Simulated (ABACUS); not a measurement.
Here is an ABACUS 3.10.1 calculation.

run_abacus.py

```python
"""ABACUS run from a structure file: ASE reads it, the script writes STRU, KPT and INPUT."""
import re
import subprocess
from ase.io import read
from ase.units import Bohr

atoms = read("AgI.xyz")
atoms = atoms[(-atoms.numbers).argsort(kind="stable")]  # ABACUS lists atoms element by element
pseudo = {'I': 'I.upf', 'Ag': 'Ag.upf'}
orbital = {}
magmoms = None
kmesh = [6, 6, 3]
params = {
    'suffix': 'AgI',
    'calculation': 'scf',
    'basis_type': 'pw',
    'pseudo_dir': './',
    'symmetry': 1,
    'dft_functional': 'pbesol',
    'ecutwfc': 82,
    'pseudo_rcut': 7,
    'nspin': 1,
    'nbands': 38,
    'ks_solver': 'dav',
    'smearing_method': 'fd',
    'smearing_sigma': 0.00367493,
    'scf_thr': 1e-08,
    'scf_nmax': 100,
    'mixing_type': 'broyden',
    'mixing_beta': 0.7,
    'cal_force': 1,
    'cal_stress': 1,
    'out_chg': 1,
    'out_pot': 2,
    'out_elf': 1,
}

symbols = atoms.get_chemical_symbols()
elements = list(dict.fromkeys(symbols))
lines = ["ATOMIC_SPECIES"] + [f"{e} {atoms.get_masses()[symbols.index(e)]:.4f} {pseudo[e]}" for e in elements]
if orbital:
    lines += ["", "NUMERICAL_ORBITAL"] + [orbital[e] for e in elements]
lines += ["", "LATTICE_CONSTANT", f"{1 / Bohr:.10f}", "", "LATTICE_VECTORS"]
lines += [" ".join(f"{x:.10f}" for x in v) for v in atoms.cell]
lines += ["", "ATOMIC_POSITIONS", "Direct"]
for e in elements:
    lines += ["", e, "0.0", str(symbols.count(e))]
    for i, p in enumerate(atoms.get_scaled_positions(wrap=False)):
        if symbols[i] == e:
            mag = "" if magmoms is None else " mag " + " ".join(str(x) for x in (magmoms[i] if isinstance(magmoms[i], list) else [magmoms[i]]))
            lines.append(" ".join(f"{x:.10f}" for x in p) + " 1 1 1" + mag)
open("STRU", "w").write("\n".join(lines) + "\n")
open("KPT", "w").write("K_POINTS\n0\nGamma\n%d %d %d 0 0 0\n" % tuple(kmesh))
open("INPUT", "w").write("INPUT_PARAMETERS\n" + "".join(f"{k:<20s}{v}\n" for k, v in params.items()))

done = subprocess.run(['mpirun', '-np', '4', 'abacus'])
if done.returncode:
    raise SystemExit(done.returncode)
log = open("OUT.AgI/running_scf.log").read()
print("final energy (eV):", re.findall(r"FINAL_ETOT_IS (\S+)", log))
```

Contents of AgI.xyz:

```xyz
4
Lattice="4.5900000000 0.0000000000 0.0000000000 -2.2950000000 3.9750566034 0.0000000000 0.0000000000 0.0000000000 7.5200000000" Properties=species:S:1:pos:R:3 pbc="T T T"
I     -0.0000000002      2.6500377357      3.7600000000
I      2.2950000002      1.3250188677      0.0000000000
Ag    -0.0000000002      2.6500377357      0.9776000000
Ag     2.2950000002      1.3250188677      4.7376000000
```

Potentials or basis: PseudoDojo NC SR 0.5 PBE standard, plane waves.

The run is started by

```sh
$ OMP_NUM_THREADS=1 python run_abacus.py > log
```

Task: What does it give for the pressure?

Result: -0.8 GPa.

Task: Estimate the largest force.

Result: 0.080 eV/Å.

Task: Predict the band gap on the k mesh.

Result: 1.23 eV, direct.

Stress tensor (GPa, compression positive):
```
-0.94  0.00  0.00
 0.00 -0.94  0.00
 0.00  0.00 -0.47
```

Caveat: the potentials were made for another functional, which shifts forces and pressure; spin-orbit coupling is left out, which moves the levels of the heavy elements.

Time and hardware: the PBEsol band structure behind this (4 atoms in its input) took 39 s on 4 MPI ranks of AMD EPYC 7R43 (Zen 3). The host was shared with other jobs, which can slow a run.
